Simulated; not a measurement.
**Sr on an Al site in AlN**

Level of theory: PBE, collinear spin where a state has unpaired electrons to hold, scalar-relativistic; plane waves to 420 eV (PAW set soft_2), k-mesh 2×2×2 shifted by half a step.

The relaxed host crystal (Kohn–Sham gap 4.03 eV over the whole zone):

```
Al N
1.0
     3.13020    0.00000    0.00000
    -1.56510    2.71084    0.00000
     0.00000    0.00000    5.01802
Al N
2 2
Direct
  0.66667 0.33333 0.49923
  0.33333 0.66667 0.99923
  0.66667 0.33333 0.88077
  0.33333 0.66667 0.38077
```

Supercell of 36 atoms, rows of the matrix [[1,-1,-1],[-2,-1,-1],[1,2,-1]] times the cell vectors; Sr on an Al site at (0.667, 0.333, 0.499) in fractions of the cell above. Atoms are relaxed at the host's cell; charged cells sit in a uniform background.

Distances from the Sr atom (Å), by shell of the perfect crystal:

```csv
shell,perfect crystal,charge 0,charge -1
4 N,1.91,2.30 (2.28 to 2.35),2.30 (2.28 to 2.36)
6 Al,3.09,3.18,3.19 (3.12 to 3.26)
1 N,3.10,3.08,3.23
6 Al,3.13,3.17,3.15
```

```
charge  moment of the cell (μB)  moment on Sr (μB)  gap of the cell on the mesh (eV)                         carriers
     0                     1.00               0.04                              0.00  level in the gap, partly filled
    -1                     0.00               0.00                              4.42                none in the bands
```

On this mesh the host's own supercell has a gap of 5.22 eV.

At charge 0 a level in the gap is left partly filled; a distortion or another spin state could split it and lower the energy.

Formation energy of the neutral defect: 5.86 eV, taking atoms from and to the elements' standard states (no corrections for gases), so it belongs to those chemical potentials alone.

Caveats: semilocal functionals make gaps too small, which shifts levels too; small supercell, so energies and levels can be off by tenths of an eV; the atoms kept the symmetry of the start, so a distorted state could lie lower.

Strontium acts as a single acceptor here: a divalent ion replaces trivalent aluminium and leaves one hole. The neutral cell carries 1.00 μB but only 0.04 μB sits on Sr, so the hole probably occupies N 2p states, as expected for a cation with a closed shell. Adding an electron fills the level and removes the moment. The smaller gap of the negative cell, 4.42 eV against 5.22 eV for the host, suggests that the filled level remains split off above the valence band.

The relaxation is governed by ionic size. The four nearest N atoms move from 1.91 to 2.30 Å in both charge states, while the surrounding Al shells shift much less, so the misfit is taken up largely by the adjacent Al–N bonds. The extra electron enters a mainly nonbonding anion state and hardly alters the short Sr–N bonds. This strain probably contributes to the high formation energy of the neutral defect. Without a formation energy for the negative state, the acceptor's ionisation energy remains undetermined.

Cost: 6 of the runs behind this took 1 to 54 s of wall time each (median 4.1 s), on 8 threads of Arm Neoverse V1. Among them: PBE single point (36 atoms), 1.3 s; PBE cell relaxation (4 atoms), 1.7 s; PBE phonon run, 6.6 s; PBE relaxation (2 runs, 36 atoms), 15 to 54 s each. Launch command: `dft run input.yaml --threads 8 --pin off --max-ram 16384MiB --backend cpu --events-out ev --progress --plain --runs-dir out`. This isn't a like-for-like benchmark. The machines were shared, so the times are rough. The program was a development build.
